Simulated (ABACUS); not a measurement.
PbO (Litharge): equation of state with r2SCAN

PbO (Litharge):

```xyz
4
Lattice="3.9900 0.0000 0.0000 0.0000 3.9900 0.0000 0.0000 0.0000 5.0100" Properties=species:S:1:pos:R:3 pbc="T T T"
Pb    1.9950    0.0000    3.8076
Pb    0.0000    1.9950    1.2024
O     1.9950    1.9950    0.0000
O     0.0000    0.0000    0.0000
```

* Program: ABACUS 3.10.1
* Task: equation of state
* Functional: r2SCAN
* Potentials or basis: SG15 ONCV 1.2 PBE
* Cutoff: 1361 eV
* Density cutoff: 5442 eV
* Basis: DZP LCAO (the cutoffs set its grid)
* k mesh: 5 × 5 × 4
* Occupations: fermi-dirac, width 0.05 eV
* Spin: no spin polarisation

```yaml
Equilibrium_volume: "20.64 Å³/atom (rough: see the caveat)"
Bulk_modulus_at_fixed_shape_and_positions: 103 GPa (rough)
```

Energy against volume, from the lowest point:
```
volume (Å³/atom)  energy (meV/atom)
          18.744              52.75
          19.541              17.12
          20.339               0.00
          21.136               2.54
```

All runs of the series together: 2.2 min on 4 threads of Intel(R) Xeon(R) Platinum 8259CL CPU @ 2.50GHz (Skylake/Cascade Lake), with other jobs on the host.

Caveat: the atomic orbitals were generated for these runs and aren't a published set; the fit is doubtful: noisy points or a state that changes with volume; the cell was scaled at fixed shape and fractional positions, which overstates the stiffness of a crystal with free parameters, most of all of layers and chains; the potentials were made for another functional, which shifts forces and pressure; the basis of atomic orbitals isn't converged, which shifts pressures, moduli and gaps. The run has no spin-orbit coupling, so splittings on Pb are missing.
